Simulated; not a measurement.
**MnF3: a series of runs**

Aim: follow a series of runs on MnF3 and read the state that each reaches.

Program: an electronic-structure code. Level of theory: DFT, PAW plane waves, r2scan+U. These are calculated values, not measurements.

## 1. The system as given

It takes space group C2/c (No. 15, monoclinic). The conventional cell has a = 8.904 Å, b = 5.037 Å, c = 5.493 Å, α = 90.00°, β = 125.40°, γ = 90.00°. Mn (site symmetry -1) has 6 F at 1.79 to 2.09 Å as nearest neighbours. Around F (site symmetry 1) lie 2 Mn at 1.79 to 2.09 Å. Around F (site symmetry 2) lie 2 Mn at 1.91 Å.

As a file:

```xyz
8
Lattice="4.4520 -2.5185 0.0000 4.4520 2.5185 0.0000 -3.1823 0.0000 4.4775" Properties=species:S:1:pos:R:3 pbc="T T T"
Mn    0.6349    1.2592    2.2388
Mn    2.2260   -1.2592    0.0000
F     6.4205   -0.1813    1.0388
F     0.8923   -0.1813    1.2000
F    -0.6988    0.1813    3.4388
F     4.8294    0.1813    3.2776
F     3.6564   -0.6699    1.1194
F     2.0653    0.6699    3.3582
```

## 2. A run

File input.yaml:

```yaml
crystal:
  lattice:
    - [4.452, -2.5185, 0.0]
    - [4.452, 2.5185, 0.0]
    - [-3.18228848, 0.0, 4.47754184]
  atoms:
    - { symbol: Mn, position: [0.0, 0.5, 0.5], spin: 4.5 }
    - { symbol: Mn, position: [0.5, 0.0, 0.0], spin: 4.5 }
    - { symbol: F, position: [0.84, 0.768, 0.232] }
    - { symbol: F, position: [0.232, 0.16, 0.268] }
    - { symbol: F, position: [0.16, 0.232, 0.768] }
    - { symbol: F, position: [0.768, 0.84, 0.732] }
    - { symbol: F, position: [0.633, 0.367, 0.25] }
    - { symbol: F, position: [0.367, 0.633, 0.75] }
  symmetry: { tolerance: 0.0003 }
hamiltonian:
  xc: r2scan
  pseudopotentials: { kind: paw, paw: { folder: soft_1 } }
  hubbard: { sites: [{ species: Mn, l: d, u_eff: 2.7 }] }
basis:
  ecutwfc: 500
magnetization:
  spin_polarized: true
scf:
  occupations: { method: fermi_dirac, width: 0.05 }
kpoints:
  mp_grid: { grid: [5, 5, 5], shift: [0, 0, 0] }
output:
  forces: true
  stress: true
  eigenvalues: true
```

On the command line:

```sh
$ dft run input.yaml --threads 2 --pin off --max-ram 5632MiB --backend cpu --events-out ev --progress --plain --runs-dir out
```

Log:

```text
Warning: RAYON_NUM_THREADS=2 ignored (pool sized by the plan → 2); use --threads N
Mn: projections on atomic orbitals take those of the free atom [Ne] 3s2 3p6 3d5 4s2, of charge +0.00 (hamiltonian.pseudopotentials.projection_atoms); the dataset's partial waves leave at most 9.1e-7 of an orbital's norm unspanned inside its sphere
F: projections on atomic orbitals take those of the free atom [He] 2s2 2p5, of charge +0.00 (hamiltonian.pseudopotentials.projection_atoms); the dataset's partial waves leave at most 1.6e-8 of an orbital's norm unspanned inside its sphere
Engine: dft, x86_64-unknown-linux-gnu
Pseudopotentials: kind: paw
Pseudopotential: Mn, paw, valence charge 15, recommended cutoff 500 eV (meta_gga), <dir>
Pseudopotential: F, paw, valence charge 7, recommended cutoff 500 eV (meta_gga), <dir>
Functional definition: r2SCAN
  parameter k0 = 0.174
  parameter k1 = 0.065
  parameter a1 = 4.9479
  exchange = r2scan_x(k0 = k0, k1 = k1, a1 = a1)
  correlation = r2scan_c
Crystal: 8 atoms, lattice volume = 100.408 Å³
Basis set: ecut = 500 eV, 2551 PW (Γ), exchange–correlation on 160×160×180 points (64 copies of the dense FFT grid, shifted against one another)
Bands: 49, of which v1, the nominal top of the filled ones, is band 36 counted from 1 (35 counted from 0)
Symmetry: 4 space group operations
Space group: C2/c (ITA 15), of the structure as read, at distance tolerance 1.4e-3 Å
Magnetic group: BNS 15.85 (UNI 92), of the structure as read, at distance tolerance 1.4e-3 Å
k-points: 39 of 125
Non-local potential: Mn, projectors of the file, l = 0: 3, l = 1: 2, l = 2: 3, l = 3: 1
Non-local potential: F, projectors of the file, l = 0: 2, l = 1: 2, l = 2: 1
PAW form: soft (Blöchl's): semilocal exchange-correlation on the pseudo side does not see the compensation charge
PAW frozen core: Mn, regenerated for the run's functional (the file was generated under x = pbe(κ = 0.804, μ = 0.2195149727645171), c = pbe(β = 0.06672455060314922))
PAW frozen core: F, regenerated for the run's functional (the file was generated under x = pbe(κ = 0.804, μ = 0.2195149727645171), c = pbe(β = 0.06672455060314922))
PAW one-centre angular grid: Mn, 590 points (default); XC on 160 Gauss nodes
PAW one-centre angular grid: F, 302 points (default); XC on 160 Gauss nodes
Initial density: superposition of atomic densities (chi_scale 0.1, normalization cell, long waves kept (reshape's long-wave potential 0.04 eV rms))
Starting moments: Σ|m| = 9 μB on 2 of 8 sites
Initial wavefunctions: pseudopotential atomic-orbital guess
Functional: x = r2scan, c = r2scan; τ floored in thin density (d = 2e-4 eV/Å³)
SCF iter   1: F=—  HF=-12681.743481 eV  |F-HF|=—  |Δ(HF+E_count)|=         —  Δρ=2.74e-1 (↑1.32e-1 ↓2.74e-1)  dr2=1.58e2  dr2_τ=7.93e-1  dr2_m=5.06e0  M=7.579 μB ∫|m|=7.599 μB  β_m=0.30  ethr=3.10e-3  ⟨swp⟩=6.0  Hψ=14443  notcnv=0  defer=2
preconditioner: auto → Kerker (q_TF=auto, 2.581 Å⁻¹)  [metal: Δε(μ)=0.003 eV  Ē_g=15.526 eV  σ=0.050 eV  W_gap=0.01  n_scr=26 (ndim 8)  ℏωp=27.7 eV  f_vac=0.131  D(μ)=8.11/eV (n_scr^D=96)]
spin=Collinear: Kerker preconditioning applied to the charge; magnetization (m = ρ↑ − ρ↓) channel mixes plain (no charge-response kernel on spin).
SCF iter   2: F=—  HF=-12666.472590 eV  |F-HF|=—  |Δ(HF+E_count)|=    1.53e1  Δρ=4.44e-2 (↑4.44e-2 ↓4.17e-2)  dr2=2.71e0  dr2_τ=3.90e-1  dr2_m=5.24e-1  M=8.000 μB ∫|m|=8.413 μB  β_m=1.00  ethr=3.10e-3  ⟨swp⟩=3.9  Hψ=9498  notcnv=0  defer=308  κ⁻¹=1.0e0(r=1)
SCF iter   3: F=—  HF=-12667.698728 eV  |F-HF|=—  |Δ(HF+E_count)|=    1.23e0  Δρ=2.66e-2 (↑2.66e-2 ↓2.02e-2)  dr2=1.38e0  dr2_τ=1.85e-2  dr2_m=2.59e-2  M=8.000 μB ∫|m|=8.437 μB  β_m=1.00  ethr=3.10e-3  ⟨swp⟩=2.0  Hψ=7235  notcnv=0  defer=338  κ⁻¹=1.3e-3(r=2)
SCF iter   4: F=—  HF=-12668.981256 eV  |F-HF|=—  |Δ(HF+E_count)|=    1.28e0  Δρ=1.25e-2 (↑1.25e-2 ↓9.71e-3)  dr2=4.32e-1  dr2_τ=7.59e-3  dr2_m=5.89e-3  M=8.000 μB ∫|m|=8.453 μB  β_m=1.20  ethr=1.92e-3  ⟨swp⟩=3.0  Hψ=7400  notcnv=0  defer=350
Mixer restart at iter 4: flushing history
spin-set hold released at iteration 4 (site moments contracting): the magnetisation degrees of freedom join the quasi-Newton model from the next iteration; the mixer history was flushed
SCF iter   5: F=—  HF=-12669.179133 eV  |F-HF|=—  |Δ(HF+E_count)|=   1.98e-1  Δρ=7.66e-3 (↑7.66e-3 ↓5.35e-3)  dr2=1.39e-1  dr2_τ=2.37e-3  dr2_m=9.00e-3  M=8.000 μB ∫|m|=8.400 μB  β_m=1.20  ethr=6.00e-4  ⟨swp⟩=2.4  Hψ=5368  notcnv=0  defer=352  κ⁻¹=1.0e0(r=1)
SCF iter   6: F=—  HF=-12669.456284 eV  |F-HF|=—  |Δ(HF+E_count)|=   2.77e-1  Δρ=6.55e-3 (↑6.55e-3 ↓5.04e-3)  dr2=1.15e-1  dr2_τ=1.10e-3  dr2_m=1.02e-3  M=8.000 μB ∫|m|=8.351 μB  β_m=1.20  ethr=1.93e-4  ⟨swp⟩=2.0  Hψ=5928  notcnv=0  defer=352  κ⁻¹=6.4e-2(r=2)
SCF iter   7: F=—  HF=-12669.647568 eV  |F-HF|=—  |Δ(HF+E_count)|=   1.91e-1  Δρ=4.57e-3 (↑4.57e-3 ↓3.28e-3)  dr2=5.32e-2  dr2_τ=4.74e-4  dr2_m=1.18e-3  M=8.000 μB ∫|m|=8.291 μB  β_m=1.20  ethr=1.60e-4  ⟨swp⟩=2.5  Hψ=6311  notcnv=0  defer=352  κ⁻¹=4.1e-2(r=3)
SCF iter   8: F=—  HF=-12669.699527 eV  |F-HF|=—  |Δ(HF+E_count)|=   5.20e-2  Δρ=1.67e-3 (↑1.52e-3 ↓1.67e-3)  dr2=8.38e-3  dr2_τ=1.36e-4  dr2_m=4.11e-5  M=8.000 μB ∫|m|=8.217 μB  β_m=1.20  ethr=7.39e-5  ⟨swp⟩=2.0  Hψ=6375  notcnv=0  defer=352  κ⁻¹=3.5e-3(r=4)
SCF iter   9: F=—  HF=-12669.708714 eV  |F-HF|=—  |Δ(HF+E_count)|=   9.19e-3  Δρ=9.36e-4 (↑9.36e-4 ↓9.19e-4)  dr2=4.09e-3  dr2_τ=4.68e-5  dr2_m=1.06e-5  M=8.000 μB ∫|m|=8.210 μB  β_m=1.20  ethr=1.16e-5  ⟨swp⟩=2.5  Hψ=5950  notcnv=0  defer=352  κ⁻¹=2.1e-3(r=5)
SCF iter  10: F=—  HF=-12669.715585 eV  |F-HF|=—  |Δ(HF+E_count)|=   6.87e-3  Δρ=6.89e-4 (↑6.89e-4 ↓4.94e-4)  dr2=1.65e-3  dr2_τ=1.48e-5  dr2_m=2.05e-5  M=8.000 μB ∫|m|=8.203 μB  β_m=1.20  ethr=5.68e-6  ⟨swp⟩=2.0  Hψ=6920  notcnv=0  defer=351  κ⁻¹=2.8e-4(r=6)
SCF iter  11: F=—  HF=-12669.716235 eV  |F-HF|=—  |Δ(HF+E_count)|=   6.50e-4  Δρ=4.10e-4 (↑4.10e-4 ↓3.65e-4)  dr2=6.37e-4  dr2_τ=6.76e-6  dr2_m=1.04e-5  M=8.000 μB ∫|m|=8.204 μB  β_m=1.20  ethr=2.29e-6  ⟨swp⟩=1.0  Hψ=3502  notcnv=0  defer=351  κ⁻¹=2.2e-4(r=7)
SCF iter  12: F=—  HF=-12669.716414 eV  |F-HF|=—  |Δ(HF+E_count)|=   1.79e-4  Δρ=1.84e-4 (↑1.51e-4 ↓1.84e-4)  dr2=4.41e-5  dr2_τ=1.73e-6  dr2_m=8.42e-7  M=8.000 μB ∫|m|=8.207 μB  β_m=1.20  ethr=8.84e-7  ⟨swp⟩=2.2  Hψ=5396  notcnv=0  defer=351  κ⁻¹=5.3e-5(r=8)
SCF iter  13: F=—  HF=-12669.716518 eV  |F-HF|=—  |Δ(HF+E_count)|=   1.04e-4  Δρ=1.35e-4 (↑1.35e-4 ↓1.33e-4)  dr2=2.63e-5  dr2_τ=1.04e-6  dr2_m=2.30e-7  M=8.000 μB ∫|m|=8.208 μB  β_m=1.20  ethr=6.13e-8  ⟨swp⟩=2.1  Hψ=5181  notcnv=0  defer=354  κ⁻¹=5.1e-5(r=8)
SCF iter  14: F=—  HF=-12669.716591 eV  |F-HF|=—  |Δ(HF+E_count)|=   7.25e-5  Δρ=3.42e-5 (↑3.42e-5 ↓2.78e-5)  dr2=2.70e-6  dr2_τ=5.73e-8  dr2_m=4.08e-8  M=8.000 μB ∫|m|=8.209 μB  β_m=1.20  ethr=3.65e-8  ⟨swp⟩=2.0  Hψ=6095  notcnv=0  defer=354  κ⁻¹=9.1e-6(r=8)
SCF iter  15: F=—  HF=-12669.716593 eV  |F-HF|=—  |Δ(HF+E_count)|=   2.19e-6  Δρ=2.38e-5 (↑2.38e-5 ↓2.38e-5)  dr2=1.25e-6  dr2_τ=2.59e-8  dr2_m=1.48e-8  M=8.000 μB ∫|m|=8.209 μB  β_m=1.20  ethr=3.75e-9  ⟨swp⟩=1.6  Hψ=5043  notcnv=0  defer=354  κ⁻¹=2.8e-6(r=8)
SCF iter  16: F=—  HF=-12669.716599 eV  |F-HF|=—  |Δ(HF+E_count)|=   6.13e-6  Δρ=9.65e-6 (↑9.65e-6 ↓8.82e-6)  dr2=1.97e-7  dr2_τ=3.16e-9  dr2_m=4.17e-9  M=8.000 μB ∫|m|=8.209 μB  β_m=1.20  ethr=1.74e-9  ⟨swp⟩=2.0  Hψ=6256  notcnv=0  defer=354  κ⁻¹=1.5e-5(r=8)
SCF iter  17: F=—  HF=-12669.716599 eV  |F-HF|=—  |Δ(HF+E_count)|=   1.90e-7  Δρ=6.02e-6 (↑6.02e-6 ↓5.55e-6)  dr2=9.03e-8  dr2_τ=1.50e-9  dr2_m=4.23e-10  M=8.000 μB ∫|m|=8.209 μB  β_m=1.20  ethr=1.39e-10  ⟨swp⟩=10.3  Hψ=15152  notcnv=0  κ⁻¹=7.3e-6(r=8)
SCF iter  18: F=-12669.716599 eV  HF=-12669.716599 eV  |F-HF|=4.56e-8  |Δ(HF+E_count)|=   4.57e-9  Δρ=3.67e-6 (↑3.67e-6 ↓3.02e-6)  dr2=2.36e-8  dr2_τ=4.69e-10  dr2_m=5.11e-10  M=8.000 μB ∫|m|=8.209 μB  ethr=1.25e-10  ⟨swp⟩=3.7  Hψ=11538  notcnv=0
SCF 1 converged in 18 iterations: F = -12669.716599 eV  dr2 = 2.36e-8
this state was not tested for a lower state beside it, because the mixer in use, unlike msr1, does not test its closes by its own steps (another_mixer; see scf.mixing.algorithm and scf.lower_state_search)
SCF converged after 18 iterations
Magnetization: 8.0000 μB (40.0000 up, 32.0000 down)
Absolute magnetization: 8.2234 μB (∫|ρ↑−ρ↓|, with the PAW one-centre terms)
Spin contamination: 0.0669 ħ² per cell (⟨S²⟩ above its minimum at these occupations)
Per-site moments (μB) at R_I (Å): [(3.2729075383761814, 0.7402799394967577), (3.2729075383761814, 0.7402799394967577), (0.03208949615593067, 0.7402799394967577), (0.03208949615593052, 0.7402799394967577), (0.03208949615593046, 0.7402799394967577), (0.032089496155930576, 0.7402799394967577), (0.018779286881246315, 0.787697496824197), (0.0187792868812464, 0.7876974968241971)]
Free energy (F): -12669.716599 eV
Harris-Foulkes:  -12669.716599 eV  (|F-HF|=4.56e-8)
Internal energy: -12669.716599 eV  (E = F + TS)
E sigma→0 (E₀):  -12669.716599 eV
Entropy (-TS):   -0.000000 eV (-0.000 meV/atom)
Fermi energy:    3.877485 eV
--- Per-component energies (eV) ---
  E_band       = -1138.681927
  E_kinetic    = 1815.783893
  E_local      = -9692.071624  (includes V_loc(G=0)·N_el)
  E_nonlocal   = 1431.467842
  E_hartree    = 3697.389691
  E_xc         = -662.209359
  E_vxc        = -973.671713  (∫ρ·V_xc dr)
  E_hubbard    = 1.930122  (on-site DFT+U / exact-exchange correction)
  E_vhub       = -9.159772  (the Hubbard potential's part of the band-sum identity)
  E_paw        = -3915.966272  (= ΣΔE_a)
  E_vpaw       = -1176.980222  (= ΣTr[D̂ρ^β])
  E_aug_tail   = 0.001897  (compensation charges beyond the density's cutoff)
  E_vtau       = 71.169390  (kinetic-family band-sum trace: ∫τ·v_τ [+ j·A + Jᵃ·Aᵃ] dr)
  E_ewald      = -5345.288353
  E_core_change = -0.754435  (= ΣΔE_core)
  E_smearing   = -0.000000  (= −TS)
  E_closure    = -0.000000  (closes the sum)
  Σ components = -12669.716599   (vs F -12669.716599, Δ=0.00e0)
--- Forces (eV/Å), atoms counted from 1 ---
  atom   1  Mn    -0.00000000     0.00000000     0.00000000
  atom   2  Mn     0.00000000    -0.00000000     0.00000000
  atom   3  F     -0.02791859    -0.50270838     0.39407425
  atom   4  F      0.02791859    -0.50270838    -0.39407425
  atom   5  F      0.02791859     0.50270838    -0.39407425
  atom   6  F     -0.02791859     0.50270838     0.39407425
  atom   7  F     -0.00000000     0.07649164     0.00000000
  atom   8  F      0.00000000    -0.07649164    -0.00000000
  max |Σ_I F_I| component: 5.55e-17 eV/Å
--- Stress (GPa, compression-positive) ---
        1.819426      -0.000000       0.166747
       -0.000000       5.251531       0.000000
        0.166816       0.000000       3.932724
  P = ⅓ Tr σ = 3.6679 GPa (36.679 kbar)
--- Band table (eV; the first three rows and the last of 78) ---
  k-point 0 ↑: bands = ["-81.6593", "-81.6585", "-49.1392", "-49.1298", "-49.1258", "-49.1256", "-49.0373", "-49.0344", "-20.8621", "-20.1682", "-20.1396", "-20.1336", "-19.9705", "-19.9376", "-3.6741", "-3.5132", "-3.2911", "-3.1069", "-3.0037", "-2.9015", "-1.8563", "-1.8290", "-1.4891", "-1.2390", "-0.9382", "-0.6543", "-0.0641", "0.3707", "0.3892", "0.4653", "0.5328", "0.5739", "0.6544", "0.6995", "0.8485", "1.2636", "1.2715", "1.5307", "2.3258", "2.3667", "5.8801", "6.0101", "9.9647", "15.5298", "16.5462", "17.1639", "17.1686", "17.9283", "18.2115"]
  k-point 1 ↑: bands = ["-81.6593", "-81.6586", "-49.1382", "-49.1303", "-49.1261", "-49.1259", "-49.0371", "-49.0348", "-20.7954", "-20.2206", "-20.1579", "-20.0990", "-19.9993", "-19.9508", "-3.5229", "-3.4240", "-3.1151", "-2.9662", "-2.9511", "-2.7768", "-2.0775", "-2.0149", "-1.7974", "-1.2694", "-1.1156", "-0.8947", "0.0049", "0.1821", "0.3167", "0.3742", "0.4484", "0.5852", "0.7717", "0.9849", "1.1218", "1.3375", "1.3562", "1.4662", "2.3910", "2.4043", "5.7346", "5.8398", "10.4558", "14.8094", "16.5641", "17.1658", "17.2315", "17.6218", "18.4780"]
  k-point 2 ↑: bands = ["-81.6591", "-81.6588", "-49.1355", "-49.1323", "-49.1264", "-49.1262", "-49.0365", "-49.0356", "-20.6182", "-20.3959", "-20.1300", "-20.0961", "-20.0172", "-19.9843", "-3.1881", "-3.1480", "-2.9611", "-2.7184", "-2.5894", "-2.4728", "-2.4717", "-2.2113", "-2.2022", "-1.7477", "-1.5483", "-1.4274", "0.1395", "0.1401", "0.2947", "0.3745", "0.4232", "0.5088", "1.0804", "1.2225", "1.2291", "1.3306", "1.3679", "1.4493", "2.5678", "2.5988", "5.4773", "5.5182", "11.7040", "13.2872", "16.9530", "17.2546", "17.3467", "17.5118", "17.9216"]
  k-point 38 ↓: bands = ["-76.1136", "-76.1136", "-44.3303", "-44.3298", "-43.5800", "-43.5730", "-42.8409", "-42.8399", "-20.4005", "-20.3946", "-20.0622", "-20.0201", "-19.8778", "-19.8523", "-2.6056", "-2.4798", "-2.1164", "-1.8814", "-1.5412", "-1.4512", "-1.0454", "-0.8888", "-0.6734", "-0.2661", "-0.1602", "-0.0557", "0.4272", "0.4581", "0.6062", "0.7252", "0.8226", "0.8576", "7.7302", "7.7718", "7.8870", "7.9126", "8.0247", "8.0887", "8.2478", "8.5063", "9.1263", "9.1825", "13.3532", "13.7816", "15.9674", "16.9832", "17.2987", "18.5628", "19.1659"]
Occupation matrices written to <dir>
```

It took 38 s on 2 threads of Intel Xeon Platinum 8488C (Sapphire Rapids), shared host; peak memory 1.1 GiB.

[end of part 1 of 2]
